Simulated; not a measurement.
Write the native input for the program that does the following.

| Property | Result |
| --- | --- |
| Task | relaxation of cell and atoms |
| Functional | PBEsol |
| Potentials or basis | built-in PAW |
| Cutoff | 420 eV (not typed: the program's choice for these potentials) |
| k mesh | 9 × 9 × 9 |
| Occupations | fermi-dirac, width 0.05 eV |
| Spin | no spin polarisation |
| Target pressure | 10 GPa |
| Target pressure (GPa) | 10 |

AlBW:

```
W Al B
1.0
     1.60298   -6.95870    0.00000
     1.60298    6.95870    0.00000
     0.00000    0.00000    3.10445
W Al B
2 2 2
Direct
  0.90958 0.09042 0.25000
  0.09042 0.90958 0.75000
  0.30014 0.69986 0.75000
  0.69986 0.30014 0.25000
  0.46548 0.53452 0.75000
  0.53452 0.46548 0.25000
```

The cell comes from a database or a generator and needn't be the stable form of this composition.

The input as run:

input.yaml

```yaml
crystal:
  lattice:
    - [1.60298037, -6.95869978, 0.0]
    - [1.60298037, 6.95869978, 0.0]
    - [0.0, 0.0, 3.10444525]
  atoms:
    - { symbol: W, position: [0.90958175, 0.09041825, 0.25] }
    - { symbol: W, position: [0.09041825, 0.90958175, 0.75] }
    - { symbol: Al, position: [0.30013847, 0.69986153, 0.75] }
    - { symbol: Al, position: [0.69986153, 0.30013847, 0.25] }
    - { symbol: B, position: [0.46548471, 0.53451529, 0.75] }
    - { symbol: B, position: [0.53451529, 0.46548471, 0.25] }
hamiltonian:
  xc: pbesol
  pseudopotentials: { kind: paw }
kpoints:
  mp_grid: { grid: [9, 9, 9] }
scf:
  occupations: { method: fermi_dirac, width: 0.05 }
output:
  forces: true
  stress: true
  eigenvalues: true
  write_density: true
  write_potential: true
  elf: true
  volumetric_format: npy
relax:
  f_tol: 0.01
  max_steps: 40
  cell: { stress_tol: 0.05, p_target: 10.0 }
```

Potentials or basis: built-in PAW.

Launch:

```bash
$ dft run input.yaml --threads 2 --pin off --max-ram 5632MiB --backend cpu --events-out ev --progress --plain --runs-dir out
```

Results of the run:

| Item | Value |
| --- | --- |
| Relaxed volume | 11.05 Å³/atom |
| Relaxed cell | a = 7.042 Å, b = 7.042 Å, c = 3.063 Å, α = 90.00°, β = 90.00°, γ = 154.13° |
| Space group after relaxing (to 0.05 Å) | Cmcm (No. 63) |
| Energy change on relaxing (the enthalpy is what falls) | +12.5 meV/atom |
| Ionic steps | 7 |
| Pressure after relaxing | 10.0 GPa |
| Band gap on the k mesh | none (metal or under the smearing width) |

Caveat: the plane-wave basis is chosen anew once the cell has moved, so the energies of steps on either side of that aren't comparable; the PAW data sets come from PBE, with cores solved anew for the run's functional, which leaves a small shift of forces and pressure.

Run time: 56 s on 2 threads of Arm Neoverse V1 (shared host), peak memory 0.49 GiB.
